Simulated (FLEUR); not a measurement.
MnSe under changes of volume

One of the cells (20.443 Å³/atom); the others are scaled copies at fixed shape and fractional positions:

```xyz
2
Lattice="0.0000 2.7343 2.7343 2.7343 0.0000 2.7343 2.7343 2.7343 0.0000" Properties=species:S:1:pos:R:3 pbc="T T T"
Se    2.7343    2.7343    2.7343
Mn    0.0000    0.0000    0.0000
```

The cell is a database's computed one.

| Item | Value |
| --- | --- |
| Program | FLEUR MaX-R8.1 (later development tree) |
| Functional | LDA |
| Potentials or basis | all-electron |
| Basis | FLAPW |
| Kmax | 4.22 1/bohr |
| k mesh | 8 × 8 × 8 |
| Occupations | fermi-dirac, width 0.05 eV |
| Spin | collinear spin, ferromagnetic start |
| Starting moments | [0.0, 4.0] μB |

| volume (Å³/atom) | energy over the lowest point (meV/atom) | moment (μB per cell) |
| --- | --- | --- |
| 19.216 | 0.00 | 4.55 |
| 19.625 | 17.53 | 4.59 |
| 20.443 | 59.72 | 4.66 |
| 21.260 | 110.85 | 4.69 |
| 21.669 | ? | ? |

What does the run at 21.669 Å³/atom give?

Energy over the lowest point 139.04 meV/atom; moment 4.72 μB per cell.

Worked out: A Birch-Murnaghan fit of order 2 (a polynomial in V^(-2/3)) to the other rows has no minimum within the range. It gives 138.99 meV/atom at 21.669 Å³/atom, against the run's 139.04. A parabola through the other rows of the moment, of slope 0.0004 μB per Å³/atom there, extrapolates to 4.69 μB, against the run's 4.72.

Energies are extrapolated to zero smearing.

Caveats: a cell with one magnetic atom can't hold antiferromagnetic order, which such compounds often take.

Time and hardware: 5 timed runs behind this (LDA equation of state; inputs of 2 atoms) took 74 to 82 s of wall time each (median 76 s), on one thread of Arm Neoverse V1. Launch command: `inpgen -f crystal.txt -profile fastHighL; fleur_MPI`. The hosts were shared with other jobs, which can slow a run.
